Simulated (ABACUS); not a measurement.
**TaSe2 under changes of volume**

One of the cells (23.469 Å³/atom); the others are scaled copies at fixed shape and fractional positions:

```
Ta Se
1.0
     3.50985    0.00000    0.00000
    -1.75492    3.03962    0.00000
     0.00000    0.00000    6.59960
Ta Se
1 2
Cartesian
  0.0000 0.0000 0.0000
  0.0000 2.0264 1.6275
  1.7549 1.0132 4.9721
```

The cell is a database's computed one.

| Property | Result |
| --- | --- |
| Program | ABACUS 3.10.1 |
| Functional | PBE |
| Potentials or basis | PseudoDojo NC SR 0.4.1 PBE standard |
| Cutoff | 1361 eV |
| Density cutoff | 5442 eV |
| Basis | DZP LCAO (the cutoffs set its grid) |
| k mesh | 9 × 9 × 4 |
| Occupations | fermi-dirac, width 0.05 eV |
| Spin | no spin polarisation |

```tsv
volume (Å³/atom)	energy over the lowest point (meV/atom)	pressure (GPa)	largest force (eV/Å)
22.061	?	?	?
22.531	31.93	7.3	1.111
23.000	14.38	4.8	0.773
23.469	3.94	2.4	0.460
23.939	0.00	0.3	0.169
24.408	1.88	-1.6	0.102
24.878	9.07	-3.3	0.352
```

Q: What does the run at 22.061 Å³/atom give?

A: Energy over the lowest point 57.42 meV/atom; pressure 10.2 GPa; largest force 1.474 eV/Å.

Worked out: A Birch-Murnaghan fit of order 3 (a polynomial in V^(-2/3)) to the other rows has its minimum at 24.01 Å³/atom with B0 = V·E''(V) = 100 GPa and B' = 4.1 at fixed shape and positions, which overstates the stiffness. It gives 57.47 meV/atom at 22.061 Å³/atom, against the run's 57.42, and -dE/dV = 10.2 GPa, against 10.2.

Energies are extrapolated to zero smearing.

Caveats: the atomic orbitals were generated for these runs and aren't a published set; this functional lacks dispersion, which binds the layers, so the pressure and a relaxed spacing across them are unreliable; the basis of atomic orbitals isn't converged, which shifts pressures, moduli and gaps; forces of over 1 eV/Å show positions far from the minimum, so gaps and moduli don't describe the material at rest (some runs).

Run times: 7 timed runs behind this (PBE equation of state; inputs of 3 atoms) took 6.3 to 6.5 s of wall time each (median 6.3 s), on 4 MPI ranks of AMD EPYC 7B13 (Zen 3). Launch command: `OMP_NUM_THREADS=1 mpirun -np 4 abacus > log`. The hosts were shared with other jobs.
